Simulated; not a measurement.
AlPO4: which input changes reach the field gradients?

Cell: a Materials Project structure (computed, not necessarily an observed phase), atoms as given.

Space group F-43m (No. 216); a = 13.7315 Å.

```csv
site,Wyckoff,site symmetry,x,y,z
Al1,4a,-43m,0.0000,0.0000,0.0000
Al2,16e,.3m,0.6360,0.3640,0.3640
P6,16e,.3m,0.3647,0.8647,0.3647
P10,4b,-43m,0.5000,0.5000,0.5000
O11,48h,..m,0.3869,0.3869,0.7582
O14,16e,.3m,0.4279,0.9279,0.4279
O25,16e,.3m,0.5637,0.4363,0.4363
```

One atom of each set is listed; the run and its k-mesh use a cell of 30 atoms with edges of 9.71, 9.71, 9.71 Å.

Reference run. All values are calculated (DFT, PBE, plane waves and PAW, scalar-relativistic, 420 eV cutoff, Γ-centred 3×3×3 k-points, Fermi–Dirac smearing 0.02 eV), not measured.

It gives V_zz (10²¹ V/m²) O25 11.25 (η 0.00), P6 -0.68 (η 0.00), Al2 -0.63 (η 0.00), among others. Each of these runs changes the input as listed (caps on SCF iterations aside):

A. scf.mixing: not typed → {algorithm: anderson, beta: 0.001, ndim: 1}
B. crystal.symmetry: not typed → {detect: false}

Question: How does each run end, and how far do the gradients move?

Answer: 

| run | O25 V_zz (η) | P6 V_zz (η) | Al2 V_zz (η) | largest change of a gradient tensor, all atoms | note |
| --- | --- | --- | --- | --- | --- |
| A | 11.25 (0.00) | -0.68 (0.00) | -0.63 (0.00) | 0.00 | converged; mixing stalled and the program minimised the free energy directly |
| B | 11.25 (0.00) | -0.68 (0.00) | -0.63 (0.00) | 0.00 | converged |

None of them moves a gradient tensor by more than 0.01. Run A holds mixing far too weak, which doesn't reach the result here.

On the reference run: The largest force is 0.7 eV/Å, so the atoms aren't at the calculated equilibrium and relaxing them would move these values.

Time and hardware: 3 timed runs behind this (inputs of 30 atoms) needed 20 to 81 s of wall time each, on one thread of Intel Xeon 6975P-C (Granite Rapids). Launch command: `dft run input.yaml --threads 1 --pin off --max-ram 2560MiB --backend cpu --events-out ev --progress --plain --runs-dir out`. The hosts were shared, and the program was a development build.
